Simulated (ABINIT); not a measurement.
Here is an ABINIT 10.8.3 (patched build) calculation.

run.abi

```
# Pseudopotentials
pp_dirpath "./"
pseudos "Yb.GGA_PBE-JTH.xml, S.GGA_PBE-JTH.xml"

# Structure
acell 3*1.0
rprim
     0.0000000000     5.3639876048     5.3639876048
     5.3639876048     0.0000000000     5.3639876048
     5.3639876048     5.3639876048     0.0000000000
ntypat 2
znucl 70 16
natom 2
typat 1 2
xred
     0.5026170000     0.5040530000     0.4916390000
     0.0144150000    -0.0077340000    -0.0058330000
chkprim 0
chksymtnons 0
tolsym 1.0e-6

# Plane-wave basis
ecut 20.0
pawecutdg 40.0
pawxcdev 0

# k points
kptopt 1
ngkpt 8 8 8
nshiftk 1
shiftk 0.0 0.0 0.0

# Exchange and correlation
ixc 11

# Bands and occupations
nband 23
occopt 3
tsmear 0.00183747

# Spin
nsppol 2
spinat
     0.0000000000     0.0000000000     1.0000000000
     0.0000000000     0.0000000000     0.0000000000

# SCF cycle
nstep 100
tolvrs 1.0e-9

# Output
iomode 3
prtwf 0
prteig 0
prtebands 0
enunit 1
prtden 1
prtvha 1
prtvclmb 1
prtpot 1
```

Potentials or basis: JTH PAW PBE v2.0.

Command:

```bash
$ mpirun --bind-to none -np 4 abinit run.abi > log 2>&1
```

Question: What does it give for the largest force?

Answer: 0.193 eV/Å.

Question: Estimate the pressure.

Answer: -2.3 GPa.

Question: What does it give for the band gap on the k mesh?

Answer: None (metal or under the smearing width).

Forces on the atoms (eV/Å):
```
Yb  -0.103  0.163  0.000
S    0.103 -0.163  0.000
```

Caveat: small starting moments can end in a higher magnetic state in this program; spin-orbit coupling is left out, which moves the levels of the heavy elements; without U or exact exchange the f levels are misplaced, which can close gaps and shift moments and volumes. The state reached can hang on the start; a lower one may exist.

Run time: the PBE single point behind this (2 atoms in its input) took 7.5 min of wall time on 4 MPI ranks of Arm Neoverse V2. The host was shared with other jobs, which can slow a run.
